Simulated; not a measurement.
Runs of the program on RbAu. The structure is cubic, space group Pm-3m (No. 221). Conventional cell: a = 4.098 Å, b = 4.098 Å, c = 4.098 Å, α = 90.00°, β = 90.00°, γ = 90.00°. Around Au (site symmetry m-3m) lie 8 Rb at 3.55 Å. Around Rb (site symmetry m-3m) lie 8 Au at 3.55 Å.

| task | level | k mesh | cutoff (eV) | points for each segment of the path | gap on the mesh (eV) | pressure (GPa) | V0 of scaled cells (Å³/atom) | B0 (GPa) |
| --- | --- | --- | --- | --- | --- | --- | --- | --- |
| band structure | PBE0 | 4 × 4 × 4 | 420 | 4 | (a) | - | - | - |
| band structure | PBEsol | 7 × 7 × 7 | 420 | 14 | - | -0.8 | - | - |
| band structure | r2SCAN | 7 × 7 × 7 | 500 | 14 | - | 0.0 | - | - |
| band structure | HSE06 | 4 × 4 × 4 | 420 | 4 | 0.33 | - | - | - |
| equation of state | r2SCAN | 7 × 7 × 7 | 500 | - | - | - | 34.37 | 16 |
| band structure | LDA | 7 × 7 × 7 | 420 | 14 | - | (b) | - | - |
| equation of state | PBEsol | 7 × 7 × 7 | 420 | - | - | - | 32.53 | 16 |

Alike in all rows: potentials or basis built-in PAW; no spin polarisation; cell as given; smearing fermi-dirac 0.05 eV.

Estimate the missing entries.

(a) 0.92; (b) -2.3.

Caveats: the PAW data sets come from PBE, with cores solved anew for the run's functional, which leaves a small shift of forces and pressure; the k mesh misses the band edges, so the gap on the mesh is wider than the one along the path (some runs); spin-orbit coupling is left out, which moves the levels of the heavy elements (some runs).

A k mesh can miss the band edges, and the runs leave out spin-orbit coupling on Au, Rb.

Not every run made on this cell is shown here.

Time and hardware: 7 timed runs behind this (inputs of 2 atoms) took 2.3 to 38 s of wall time each (median 15 s), on 2 threads of AMD EPYC 7R13 (Zen 3) or Intel Xeon Platinum 8259CL (Skylake/Cascade Lake), plus one NVIDIA H100 GPU for 2 of the runs. Among them: PBEsol band structure, 2.3 s on 2 threads; HSE06 band structure, 38 s on one NVIDIA H100 GPU, with 2 threads. This isn't a like-for-like benchmark. The hosts were shared with other jobs. The program was a development build.
